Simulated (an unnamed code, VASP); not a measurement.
## TiSe2 in VASP and in the unnamed code

```
Se Ti
1.0
     3.53600    0.00000    0.00000
    -1.76800    3.06227    0.00000
     0.00000    0.00000    6.00400
Se Ti
2 1
Direct
  0.66667 0.33333 0.74480
  0.33333 0.66667 0.25520
  0.00000 0.00000 0.00000
```

Alike in both runs: functional PBEsol; k mesh 9 × 9 × 5; occupations gaussian, width 0.02 eV; no spin polarisation.

|  | VASP | unnamed code |
| --- | --- | --- |
| version | VASP 6.6.1 | unnamed code |
| potentials or method | VASP PAW PBE potentials, release 64 (Se, Ti_sv) | unnamed-code PAW |
| plane-wave cutoff (eV) | 520 | 420 |
| valence electrons in the cell | 24 | 44 |
| task | atomic charges | single point |

The unnamed code gave:

```
gap on the k mesh at the Fermi level (eV)       : none
pressure (GPa)                                  : -2.3
largest component of the traceless stress (GPa) : 0.92
rms of the force components (eV/Å)              : 0.045
```

**Question.** What did VASP give for the same quantities?

**Answer.** gap on the k mesh at the Fermi level (eV): none; pressure (GPa): -2.2; largest component of the traceless stress (GPa): 0.94; rms of the force components (eV/Å): 0.034.

Atom by atom the forces differ by 0.011 eV/Å (rms over components). A gap of «none» marks a metal or a gap that the smearing closes. The two sets of potentials don't hold the same shells in valence.

Caveats: this functional lacks dispersion, which binds the layers, so the pressure and a relaxed spacing across them are unreliable; the PAW data sets were made with another functional, which shifts forces and pressure a little (VASP); the PAW data sets come from PBE, with cores solved anew for the run's functional, which leaves a small shift of forces and pressure (unnamed code).

Cost of the runs:

- unnamed code: 2.5 s of wall time on 2 threads of an Arm Neoverse V1, started by `dft run input.yaml --threads 2 --pin off --max-ram 5632MiB --backend cpu --events-out ev --progress --plain --runs-dir out`.

Each run was timed once on a host shared with other jobs, which can slow it. A time includes anything else that the run computed. The unnamed code was a development build.
